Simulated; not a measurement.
# A series in volume scale on YbSb

Results calculated with an electronic-structure code, not measured. Periodic Kohn-Sham DFT of a crystal at fixed atoms, scaled to volume_scale times the given cell; pressure positive in compression, energy less spherical unpolarised free atoms, largest_vzz the field gradient of largest size among the nuclei.

The cell before it is scaled or strained (space group Fm-3m, No. 225):
```
YbSb
1.0
      0.0000     2.9610     2.9610
      2.9610     0.0000     2.9610
      2.9610     2.9610     0.0000
Yb Sb
1 1
Direct
  0.00000 0.00000 0.00000
  0.50000 0.50000 0.50000
```

Settings of every row: method frozen-core PAW; functional PBE; relativity scalar; k mesh 10x10x10; filling fermi-dirac; smearing width 0.08 eV; wave cutoff 420 eV; paw set soft_2.

Atom start moment: 0 on all atoms.

Limits: no spin-orbit coupling on heavy atoms; open f shell, the state may not be the lowest.

```csv
row,volume scale,V (Å³/atom),pressure (GPa)
1,0.9405,24.416,14.876
2,0.97,25.182,?
3,1,25.961,9.435
4,1.03,26.739,7.206
5,1.06,27.518,5.261
```

Question: what pressure should row 2 give?

Worked fit of pressure. Take u = (V_r/V)^(2/3) − 1 with V_r = 26.35 Å³ an atom, which is twice the finite (Eulerian) strain; such expansions in the strain, on which the Birch-Murnaghan equation of state is built, carry the rest volume and the bulk modulus. The shown rows have u = 0.05213, 0.00996, -0.00972, -0.0285. Least squares give pressure = 8.2822 + 113.242 × u + 254.05 × u² GPa; a straight line predicts inner rows, each left out in turn, worse (root mean square 0.25 against 0.00096 GPa). The rows lie off it by 0.000, 0.000, 0.001, 0.000. The withheld row has u = 0.03069, so the fit gives 8.2822 + 113.242 × (0.03069) + 254.05 × (0.03069)² = 11.997 GPa.

The calculation gave 11.991 GPa. The fit lies 0.006 GPa (0.062 % of the column's range) above it; its largest miss of a shown row is 0.001 GPa.

Time and hardware: 5 timed runs behind this (inputs of 2 atoms) took 5.5 to 14 s of wall time each (median 5.6 s), on one thread (processor not recorded). The program was a development build.
